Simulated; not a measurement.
# Sn-119 Mössbauer parameters in SnCl₂

Cell: an entry of the Crystallography Open Database (COD).

Space group Pnma (No. 62); a = 7.7930, b = 4.4300, c = 9.2070 Å.

| site | Wyckoff | site symmetry | x | y | z |
| --- | --- | --- | --- | --- | --- |
| Sn | 4c | .m. | 0.2310 | 0.2500 | 0.9260 |
| Cl5 | 4c | .m. | 0.0220 | 0.2500 | 0.1550 |
| Cl9 | 4c | .m. | 0.6440 | 0.2500 | 0.9250 |

One atom of each set is listed.

Method: Kohn–Sham DFT, PBE, plane waves and PAW, scalar-relativistic, 420 eV cutoff, Γ-centred 4×6×3 k-points, Fermi–Dirac smearing 0.01 eV.

Isomer shifts (against SnO₂) follow from the electron density at the nucleus, δ = α(ρ − ρ₀), with α = 0.099 mm s⁻¹ a₀³ and ρ₀ = 183191.44 a₀⁻³ from a line fitted to 8 measured compounds at this level of theory (rms miss 0.12 mm/s). ΔE_Q = ½eQV_zz(1 + η²/3)^½ with Q = -0.132 b for the 23.9 keV state.

(1) What would the Sn-119 spectrum's parameters be?

Results:

(1) 

```tsv
site	atoms	first shell	ρ − ρ₀ (a₀⁻³)	δ (mm/s)	ΔE_Q (mm/s)	η
Sn	4	7 Cl at 2.66–3.30 Å	41.9	4.14	0.63	0.83
```



Without spin–orbit coupling (the program notes it for Sn) the gradients can shift by some per cent, and by up to a factor of two, as the program warns. Shifts outside the range of the fitted compounds (-0.5 to 3.2 mm/s for Sn) are extrapolations.

The run took 40 s of wall time (40 s of CPU time) and 0.71 GiB at its peak, on 1 thread of Arm Neoverse V2 (aarch64; 28 cores open to the job, memory cap 3.0 GiB, no GPU), a shared host with a load of 0.4 a core.
